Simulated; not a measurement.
# Migration of B in AlP

Method: DFT PBEsol, scalar-relativistic, plane waves, PAW. Settings: 420 eV cutoff, 2×2×2 k-mesh, shifted by half a step, Gaussian smearing of 0.02 eV, no spin polarisation.

In a supercell of 32 host sites with charge +1, interstitial B hops to an equivalent place, moving 1.38 Å between the relaxed ends. Climbing-image nudged elastic band at fixed cell with images 0 (start) to 4 (end), the path measured over all atoms, converged to 0.05 eV/Å; the order of the saddle wasn't checked, and the small cell leaves errors of about a tenth of an eV.

Command:

```bash
dft run input.yaml --threads 4 --pin off --max-ram 10240MiB --backend cpu --events-out ev --progress --plain --runs-dir out
```

Input:

```yaml
crystal:
  lattice:
    - [5.4711284521, -5.4711284521, -5.4711284521]
    - [-5.4711284521, -5.4711284521, 5.4711284521]
    - [-5.4711284521, 5.4711284521, -5.4711284521]
  atoms:
    - { symbol: Al, position: [0.2402027238, 0.2402078039, 0.4734840064] }
    - { symbol: Al, position: [0.2402609135, 0.4735297939, 0.2402567672] }
    - { symbol: Al, position: [0.2538573342, 0.7499287143, 0.0046679007] }
    - { symbol: Al, position: [0.0046745177, 0.2538412176, 0.7499227803] }
    - { symbol: Al, position: [0.2538561206, 0.0046743894, 0.749922506] }
    - { symbol: Al, position: [-0.0097112968, 0.500072366, 0.5000807046] }
    - { symbol: Al, position: [0.0046734449, 0.7499206816, 0.2538324759] }
    - { symbol: Al, position: [0.7499317956, 0.2538503163, 0.0046773261] }
    - { symbol: Al, position: [0.912351632, 0.9123405236, 0.9123439211] }
    - { symbol: Al, position: [0.7600576599, 0.4892450061, 0.7600118329] }
    - { symbol: Al, position: [0.7600438212, 0.760033191, 0.4892376598] }
    - { symbol: Al, position: [0.473511657, 0.240250442, 0.2402426698] }
    - { symbol: Al, position: [0.7499211251, 0.0046811007, 0.2538387132] }
    - { symbol: Al, position: [0.5000715046, 0.5000712857, -0.0097438256] }
    - { symbol: Al, position: [0.4892709403, 0.7600561158, 0.7600172646] }
    - { symbol: Al, position: [0.5000682044, -0.0097227466, 0.5000772197] }
    - { symbol: P, position: [0.0009844758, 0.2542452221, 0.5002206885] }
    - { symbol: P, position: [1.0009851935, 0.5002245071, 0.2542567241] }
    - { symbol: P, position: [1.0023815194, 0.7395679857, 1.0023718994] }
    - { symbol: P, position: [0.7490178822, 0.2360656707, 0.749014466] }
    - { symbol: P, position: [1.0023808268, 1.0023682143, 0.7395644187] }
    - { symbol: P, position: [0.7244091318, 0.4978012495, 0.4977812499] }
    - { symbol: P, position: [0.749013649, 0.7490157084, 0.2360534866] }
    - { symbol: P, position: [0.5002281864, 0.2542552631, 0.0009785075] }
    - { symbol: P, position: [0.7395878283, 1.0023789401, 1.0023819465] }
    - { symbol: P, position: [0.4978058659, 0.4977934522, 0.724368829] }
    - { symbol: P, position: [0.4978125511, 0.7244072332, 0.4977773904] }
    - { symbol: P, position: [0.2050452294, 0.2050549806, 0.2050433174] }
    - { symbol: P, position: [0.5002202049, 0.0009864622, 0.2542592345] }
    - { symbol: P, position: [0.2542493865, 0.5002209616, 1.0009772113] }
    - { symbol: P, position: [0.2360895547, 0.7490172108, 0.7490124952] }
    - { symbol: P, position: [0.2542408868, 0.0009864309, 0.5002113703] }
    - { symbol: B, position: [0.6607429531, 0.6607383524, 0.6607271807] }
total_charge: 1
basis:
  ecutwfc: 420
  xc_grid: 2
kpoints:
  mp_grid: { grid: [2, 2, 2], shift: [0.5, 0.5, 0.5] }
hamiltonian:
  xc: pbesol
scf:
  occupations: { method: gaussian, width: 0.02 }
output:
  forces: true
neb:
  images: 3
  f_tol: 0.05
  max_iterations: 70
  order_check: false
  final_atoms:
    - { symbol: Al, position: [0.2460663853, 0.2461438794, 0.5008182688] }
    - { symbol: Al, position: [0.2597920014, 0.5097112968, 0.2597836627] }
    - { symbol: Al, position: [0.2539175881, 0.7500788749, 0.0047599756] }
    - { symbol: Al, position: [-0.0167187175, 0.2597972762, 0.7500050801] }
    - { symbol: Al, position: [0.2401846698, -7.15046e-05, 0.7499997811] }
    - { symbol: Al, position: [-0.0008409691, 0.4953265551, 0.4952472367] }
    - { symbol: Al, position: [0.0047455304, 0.7500682044, 0.2539185207] }
    - { symbol: Al, position: [0.7499958537, 0.2597390865, -0.0167311196] }
    - { symbol: Al, position: [1.0207463243, 1.0107290597, 1.0207851755] }
    - { symbol: Al, position: [0.7499922891, 0.587648368, 0.7499888916] }
    - { symbol: Al, position: [0.749954173, 0.7399423401, 0.4791873461] }
    - { symbol: Al, position: [0.5008105665, 0.2461426658, 0.2460713801] }
    - { symbol: Al, position: [0.7500090154, -6.82044e-05, 0.240209049] }
    - { symbol: Al, position: [0.4952482626, 0.4953254823, -0.0008333001] }
    - { symbol: Al, position: [0.4791938386, 0.7399561788, 0.7499893698] }
    - { symbol: Al, position: [0.5167310128, 0.026488343, 0.516738785] }
    - { symbol: P, position: [-0.0040295165, 0.2457591132, 0.4967455441] }
    - { symbol: P, position: [1.0032715306, 0.4990148065, 0.2492393136] }
    - { symbol: P, position: [1.0127941182, 0.7604121717, 1.0127911118] }
    - { symbol: P, position: [0.749998088, 0.2949547706, 0.7500097512] }
    - { symbol: P, position: [0.9765629631, 1.0021941341, 0.7499875863] }
    - { symbol: P, position: [0.74999038, 0.4976184806, 0.4871864663] }
    - { symbol: P, position: [0.7499965838, 0.7509821178, 0.2370477885] }
    - { symbol: P, position: [0.4967278248, 0.2457506135, -0.0040284249] }
    - { symbol: P, position: [0.7499648394, 1.0021874489, 0.9765946821] }
    - { symbol: P, position: [0.4871835919, 0.4976191732, 0.7499873876] }
    - { symbol: P, position: [0.5233721181, 0.7755908682, 0.5233921176] }
    - { symbol: P, position: [0.2629229405, 0.2639104453, 0.2629276561] }
    - { symbol: P, position: [0.5040390296, -0.0002202049, 0.2507662573] }
    - { symbol: P, position: [0.2492362127, 0.4990155242, 1.0032607463] }
    - { symbol: P, position: [0.2370398376, 0.750986351, 0.7500020594] }
    - { symbol: P, position: [0.2507503211, -0.0002281864, 0.5040270766] }
    - { symbol: B, position: [0.7499842276, 0.8392570469, 0.7499953994] }
```

Course of the band:

| iteration | largest band force (eV/Å) | climbing image | energies over image 0 (eV) |
| --- | --- | --- | --- |
| 1 | 0.687 | none | 0.000 0.256 0.467 0.256 0.000 |
| 2 | 0.282 | 2 | 0.000 0.127 0.233 0.127 0.000 |
| 3 | 0.129 | 2 | 0.000 0.095 0.181 0.095 0.000 |
| 4 | 0.047 | 2 | 0.000 0.087 0.176 0.087 0.000 |

Final band:

```csv
image,path (Å),E − E(0) (eV),B x (Å),B y (Å),B z (Å),force on B (eV/Å)
0,0.00,0.000,-3.615,-3.615,-3.615,0.00
1,0.59,0.087,-3.809,-3.809,-3.596,0.20
2,1.17,0.176,-4.103,-4.103,-3.573,0.02
3,1.76,0.087,-4.397,-4.397,-3.596,0.20
4,2.35,0.000,-4.592,-4.592,-3.615,0.00
```

Barrier 0.18 eV. It took 110 s on 4 threads of Intel(R) Xeon(R) Platinum 8375C CPU @ 2.90GHz (Ice Lake) (shared host), peak memory 2.1 GiB.